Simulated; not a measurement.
Crystal: Te2Au.

```
CELL_PARAMETERS angstrom
3.59735 -2.20730 0.00000
3.59735 2.20730 0.00000
-0.00336 0.00000 5.07030
ATOMIC_POSITIONS crystal
Au 0.00000 0.00000 0.00000
Te 0.31065 0.31065 0.71167
Te 0.68935 0.68935 0.28833
```

Base run:

```yaml
Program: an electronic-structure code
Functional: PBEsol
Potentials_or_basis: built-in PAW
Cutoff: 420 eV
Density_cutoff: 1680 eV
k_mesh: 7 × 7 × 5
Occupations: fermi-dirac, width 0.05 eV
Spin: no spin polarisation
```

Its results: band gap on the k mesh none (metal or under the smearing width); pressure -2.4 GPa; largest force 0.131 eV/Å.

Q: The run is repeated on the same cell with these changes: functional from PBEsol to BLYP. What comes out?

A: Band gap on the k mesh none (metal or under the smearing width); pressure 7.0 GPa; largest force 0.434 eV/Å.

BLYP binds less tightly than PBEsol, so the same cell stands under more pressure.

Caveats: the PAW data sets come from PBE, with cores solved anew for the run's functional, which leaves a small shift of forces and pressure; the potentials were made for another functional, which shifts forces and pressure (some runs).

Not every run made on this cell is shown here.

Wall times with 3 atoms in the input: BLYP band structure, 11 s; PBEsol band structure, 12 s. They ran on 2 threads of Arm Neoverse V1. The times give a sense of scale, and aren't a controlled comparison. The hosts were shared, so the times are rough. The program was a development build.
